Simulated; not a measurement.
Stress against strain in InSe

```
CELL_PARAMETERS angstrom
2.00000 1.15470 8.31667
-2.00000 1.15470 8.31667
0.00000 -2.30940 8.31667
ATOMIC_POSITIONS crystal
In 0.00000 0.00000 0.00000
In 0.11220 0.11220 0.11220
Se 0.61550 0.61550 0.61550
Se 0.83000 0.83000 0.83000
```

Atom numbers follow the list: In1, In2, Se3, Se4.

The cell is COD entry 1534648, which may be a prediction rather than a measurement; nothing was relaxed.

Spin–orbit coupling is left out, though it moves levels of the heavy atoms by tenths of an eV or more.

Level of theory: DFT, PBEsol, all-electron LAPW, scalar-relativistic.

The runs use a Γ-centred 7×7×7 k mesh, Fermi–Dirac smearing of 0.01 eV, basis error target 1 meV/atom, no spin polarisation.

The strain is applied along the Cartesian axes of the cell as listed (the other components stay zero). Fractional coordinates are held (clamped ions).

σ is the change of stress from the unstrained cell, whose pressure is 0.26 GPa (positive in compression); in σ tension is positive, so slopes are stress–strain coefficients at that pressure.

Only quantities that a quadratic follows smoothly over the whole series are listed; rougher ones are left out.

```
εxx = εyy  σzz (GPa)  σxx (GPa)
  -0.0300      -2.14      -4.65
  -0.0200      -1.34      -2.93
  -0.0100      -0.63      -1.39
   0.0000       0.00       0.00
   0.0200       1.04       2.36
   0.0300       1.46       3.36
```

Fit the series and read off the stiffness at zero strain.

Least-squares fits y = p0 + p1 x + p2 x² to the rows give σzz (GPa): p1 = 59.8, p2 = -380; σxx (GPa): p1 = 133, p2 = -720. So C13 + C23 = 60 GPa and C11 + C12 = 133 GPa, for these axes.

One run, at εxx = εyy = 0.0100, is withheld. Predict its row.

The fits give 0.56, 1.26; the run gave 0.55, 1.24.

Time and hardware: 7 timed runs behind this (inputs of 4 atoms) took 86 s to 2.8 min of wall time each (median 2.3 min), on one thread of various Arm Neoverse and Intel Xeon processors. Launch command: `dft run input.yaml --threads 1 --pin off --max-ram 6144MiB --backend cpu --events-out ev --progress --plain --runs-dir out`. The hosts were shared, so the times are rough. The program was a development build.
